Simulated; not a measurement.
**W2B (BW2-type): other levels of theory at one geometry**

One table from this session's results is given with a row withheld; the runs are named, their logs left out.

Computed with an electronic-structure code (DFT at several levels, plane waves, PAW, unless a step's input says otherwise).

1 further run of the same task is left out (it didn't finish). Runs told in other sessions of the task aren't counted.

## The starting structure

It takes space group I4/mcm (No. 140, tetragonal). Conventional cell: a = 5.583 Å, b = 5.583 Å, c = 4.787 Å, α = 90.00°, β = 90.00°, γ = 90.00°. Around B (site symmetry 422) lie 8 W at 2.39 Å and 2 B at 2.39 Å. Around W (site symmetry m2m) lie 4 B at 2.39 Å and 3 W at 2.69 to 2.70 Å.

Structure file:

```cif
data_structure
_symmetry_space_group_name_H-M 'I4/mcm'
_symmetry_Int_Tables_number 140
_cell_length_a 5.5825
_cell_length_b 5.5825
_cell_length_c 4.7875
_cell_angle_alpha 90.000
_cell_angle_beta 90.000
_cell_angle_gamma 90.000
_cell_volume 149.20
loop_
_atom_site_label
_atom_site_type_symbol
_atom_site_symmetry_multiplicity
_atom_site_Wyckoff_symbol
_atom_site_fract_x
_atom_site_fract_y
_atom_site_fract_z
_atom_site_occupancy
B1 B 4 a 0.00000 0.00000 0.25000 1
W1 W 8 h 0.17055 0.67055 0.00000 1
```

An earlier run at PBE left this cell at 12.433 Å³/atom and 0.01 GPa (8×8×8 mesh), metallic.

Levels to run: PBE+SOC; r²SCAN; PBEsol; LDA. Hardware: 4 threads of Arm Neoverse V2, shared host.

Set-up of the first run:

input.yaml

```yaml
crystal:
  lattice:
    - [-2.7912728232, 2.7912728232, 2.393733394]
    - [2.7912728232, -2.7912728232, 2.393733394]
    - [2.7912728232, 2.7912728232, -2.393733394]
  atoms:
    - { symbol: B, position: [0.25, 0.25, 0.0] }
    - { symbol: B, position: [0.75, 0.75, 0.0] }
    - { symbol: W, position: [0.6705533662, 0.1705533662, 0.8411067324] }
    - { symbol: W, position: [0.1705533662, 0.3294466338, 0.5] }
    - { symbol: W, position: [0.3294466338, 0.8294466338, 0.1588932677] }
    - { symbol: W, position: [0.8294466338, 0.6705533662, 0.5] }
basis:
  ecutwfc: 420
  ecutrho_ratio: 4
kpoints:
  mp_grid: { grid: [8, 8, 8] }
hamiltonian:
  xc: pbe
scf:
  occupations: { method: gaussian, width: 0.05 }
output:
  forces: true
  stress: true
  eigenvalues: true
  populations: true
  dos: { projected: true, de: 0.02 }
  write_density: true
  write_potential: true
  elf: true
  volumetric_format: npy
magnetization:
  noncollinear: true
  spin_orbit: true
```

Command:

```console
$ dft run input.yaml --threads 4 --pin off --max-ram 7168MiB --backend cpu --events-out ev --progress --plain --runs-dir out
```

Among the steps run: PBE+SOC; r²SCAN; PBEsol; LDA.

One table of the session follows, with a row left open; its other results are not shown here.

| level | pressure (GPa) |
| --- | --- |
| PBE | 0.0 |
| LDA | -13.6 |
| PBEsol | ? |
| PBE+SOC | 0.0 |
| r²SCAN | -4.6 |

**Question.** Estimate the row for PBEsol.

The run gave: pressure (GPa): -7.9. In the column «pressure (GPa)» it lies between LDA (-13.6) and r²SCAN (-4.6).

The pressure runs from -13.6 GPa (LDA) to 0.0 GPa (PBE); a negative pressure means that level wants a smaller cell, a positive one a larger cell. Total energies of different levels have different zeros and can't be compared.

Wall-clock times with 6 atoms in the input: LDA single point, 3.3 s; PBEsol single point, 3.3 s; r2SCAN single point, 8.3 s; PBE single point, 28 s; PBE single point with spin-orbit coupling, 29 s. They ran on 4 threads of Arm Neoverse V2. This isn't a like-for-like benchmark. The machines were shared, and the program was a development build.
